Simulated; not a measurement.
Here is a calculation.

The input input.yaml:

```yaml
crystal:
  lattice:
    - [-1.47266412, 1.47266412, 5.91195787]
    - [1.47266412, -1.47266412, 5.91195787]
    - [1.47266412, 1.47266412, -5.91195787]
  atoms:
    - { symbol: Ag, position: [0.0, 0.0, 0.0] }
    - { symbol: Ti, position: [0.67151062, 0.67151062, 0.0] }
    - { symbol: Ti, position: [0.32848938, 0.32848938, 0.0] }
hamiltonian:
  xc: pbesol
  pseudopotentials: { kind: paw }
kpoints:
  mp_grid: { grid: [13, 13, 13] }
scf:
  occupations: { method: fermi_dirac, width: 0.05 }
output:
  forces: true
  stress: true
  eigenvalues: true
relax:
  f_tol: 0.01
  max_steps: 40
  cell: { stress_tol: 0.05, p_target: 2.0 }
```

Potentials or basis: built-in PAW.

Command:

```console
$ dft run input.yaml --threads 2 --pin off --max-ram 5632MiB --backend cpu --events-out ev --progress --plain --runs-dir out
```

(1) Predict the relaxed volume.

(2) Predict the space group after relaxing (to 0.05 Å).

(3) Estimate the relaxed cell.

## Answers

(1) 16.34 Å³/atom.

(2) I4/mmm (No. 139).

(3) a = 6.257 Å, b = 6.257 Å, c = 6.257 Å, α = 153.40°, β = 153.40°, γ = 37.97°.

Caveat: the PAW data sets come from PBE, with cores solved anew for the run's functional, which leaves a small shift of forces and pressure.

Run time: the PBEsol cell relaxation behind this (3 atoms in its input) took 1.8 min on 2 threads of Intel Xeon at 2.5 GHz (Skylake/Cascade Lake), with a peak memory of 0.54 GiB. The host was shared, and the program was a development build.
